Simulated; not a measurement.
**Rh as a strained film**

Level of theory: DFT r2SCAN, scalar-relativistic, plane waves, PAW. Run with 500 eV cutoff, 20×20×14 k-mesh, Gaussian smearing of 0.10 eV, no spin polarisation.

The relaxed crystal:

```
Rh
1.0
     1.89997    1.89997    0.00000
    -1.89997    1.89997    0.00000
     0.00000    0.00000    3.79994
Rh
2
Cartesian
  0.0000 0.0000 0.0000
  0.0000 1.9000 1.9000
```

The a-b plane is strained alike in both directions, as on a substrate, while c and the atoms relax within the symmetry that the strain leaves. Stress is positive in compression; energies are free energies at the smearing used, per atom. In a metal the modulus and the response of c depend on the k mesh and the smearing, and in simple metals such as Al they can be off by tens of per cent.

```csv
strain (%),c (Å),σ in plane (GPa),ΔE (meV/atom)
-3.0,3.9058,16.28,39.25
-2.0,3.8700,10.26,16.67
-1.0,3.8354,4.79,3.88
+0.0,3.7999,-0.09,0.00
+1.0,3.7676,-4.58,4.14
+2.0,3.7336,-8.48,15.41
+3.0,3.6997,-11.93,32.99
```

Problem. Get the biaxial modulus twice, from the stresses and from the energies of the innermost pair.

Solution. From stress: M = −Δσ/Δε = (4.79 − (-4.58)) / 0.020 = 468 GPa. Two in-plane directions each store σε/2, so the energy density is Mε²: M = (mean ΔE)/(V ε²) = 4.01 meV / (13.717 Å³ × 0.010²) × 0.16022 GPa Å³/meV = 468 GPa. The two agree.

Problem. How well does Mε², with M from the stresses, predict the outermost points?

Solution. 36.1 meV predicted against 39.3 computed at -3.0 %; 36.1 meV predicted against 33.0 computed at +3.0 %. Compression costs more than stretching, the usual sign of bonds that stiffen as they shorten.

Problem. How does c respond, and up to what thickness can a film with 1 % or 2 % misfit stay coherent on a thick substrate?

Solution. c answers with ε_c = −0.89 ε. In an isotropic solid that ratio is 2ν/(1 − ν), so ν = r/(2 + r) = 0.31. A film of thickness h stores Mε²h per area, 46.8 mJ/m² per nm at 1 %. The Matthews–Blakeslee balance for pure edge misfit dislocations, h = b/(8πf(1 + ν)) × (ln(h/b) + 1), with b taken as the in-plane vector a = 2.69 Å, solved by iteration, gives 2.7 nm at f = 1 % and 0.9 nm at 2 %. This is an isotropic estimate in which the moduli cancel; the real Burgers vector, glide system, anisotropy and slow kinetics can shift it by a factor of a few, mostly upward.

Wall times with 2 atoms in the input, where recorded: r2SCAN single point, 31 s on one thread of Arm Neoverse V1; r2SCAN cell relaxation (6 runs), 3.7 to 5.9 min each on one thread of AMD EPYC (Zen 3). Launch command: `dft run input.yaml --threads 1 --pin off --max-ram 2560MiB --backend cpu --events-out ev --progress --plain --runs-dir out`. This isn't a like-for-like benchmark. The hosts were shared, and the program was a development build.
